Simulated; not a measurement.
## Compressing NaVN2: a fit and a missing row

NaVN2, Cmce, a = 5.859 Å, b = 11.909 Å, c = 6.882 Å. The structure is a Materials Project entry; whether it is the stable form wasn't checked. The program: PBE, PAW, 420 eV, Γ-centred 6×6×4 mesh on 16 atoms, Gaussian smearing 0.02 eV; no spin polarisation. Shape and atoms are relaxed at each volume; pressure is positive in compression.

| V (Å³/atom) | P (GPa) |
| --- | --- |
| 13.207 | 8.08 |
| 13.657 | 5.46 |
| 14.107 | ? |
| 14.557 | 1.46 |
| 15.007 | 0.01 |
| 15.458 | -1.12 |
| 15.908 | -1.91 |
| 16.508 | -2.41 |

Take V0 = 15.007 Å³/atom, count pressures from its P0 = 0.01 GPa, fit the third-order Birch–Murnaghan form to the other rows, and predict the missing pressure.

With the Eulerian strain f = ½[(V0/V)^(2/3) − 1] and y = (P − P0)/[3f(1 + 2f)^(5/2)], the form is the line y = B0 + 1.5 B0 (B0′ − 4) f. Rows (f, y): 0.04446, 48.9; 0.03243, 47.9; 0.01025, 44.8; -0.00977, 40.5; -0.01906, 37.0; -0.03079, 30.7. Means f = 0.004587, y = 41.633; Σ(Δf)² = 0.004414, ΣΔfΔy = 0.9948; the slope is their ratio. y = 40.60 + 225.4 f GPa, so B0 = 40.6 GPa and B0′ = 4 + 2 × (225.4)/(3 × 40.60) = 7.70. At V = 14.107, f = 0.02105, y = 45.34 and P = 3.18 GPa. The run gave 3.27 GPa, so the fit is 0.09 GPa too low, within the rms miss on the fitted rows (0.15 GPa). With a term in f² added B0′ becomes 8.27, so this figure hangs on the form.

Cost: 8 runs of about 44 core-minutes in all, on Intel Xeon Platinum 8375C (Ice Lake) (shared hosts).